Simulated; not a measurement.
# Relaxed lattice of FePt3 against the dispersion correction

Method: plane-wave DFT with PAW (420 eV, 500 eV for r²SCAN). Each run relaxes cell and atoms to zero pressure from this start:

```
Fe Pt
1.0
     3.86400    0.00000    0.00000
     0.00000    3.86400    0.00000
     0.00000    0.00000    3.86400
Fe Pt
1 3
Direct
  0.00000 0.00000 0.00000
  0.00000 0.50000 0.50000
  0.50000 0.00000 0.50000
  0.50000 0.50000 0.00000
```

```json
{
 "Γ-centred k-mesh": "12×12×12",
 "occupation rule": "Gaussian smearing, 0.1 eV",
 "list of starting moments (μB, in atom order)": "3.6 0.42 0.42 0.42",
 "check for lower electronic states after the SCF": "on"
}
```

Lengths are those of the conventional cell, space group Pm-3m.

```csv
dispersion correction,a (Å),volume (Å³/atom),gap on mesh (eV)
"PBE, none",3.912,14.97,metal
"PBE, D3(BJ)",3.872,14.52,metal
"PBE, D4",3.877,14.57,metal
"r2SCAN, none",3.889,14.71,metal
"r2SCAN, rVV10",3.875,14.54,metal
```

**Question.** What does PBE, D3(BJ)+ATM give?

**Answer.** It gives:

| dispersion correction | a (Å) | volume (Å³/atom) | gap on mesh (eV) |
| --- | --- | --- | --- |
| PBE, D3(BJ)+ATM | 3.883 | 14.63 | metal |

Cost: 6 timed runs behind this (inputs of 4 atoms) needed 68 s to 3.4 min of wall time each (median 81 s), on one thread of Intel Xeon 6975P-C (Granite Rapids). Among them: PBE+D3(BJ) cell relaxation, 68 s; r2SCAN cell relaxation, 3.4 min. The times give a sense of scale, and aren't a controlled comparison. The hosts were shared, so the times are rough. The program was a development build.
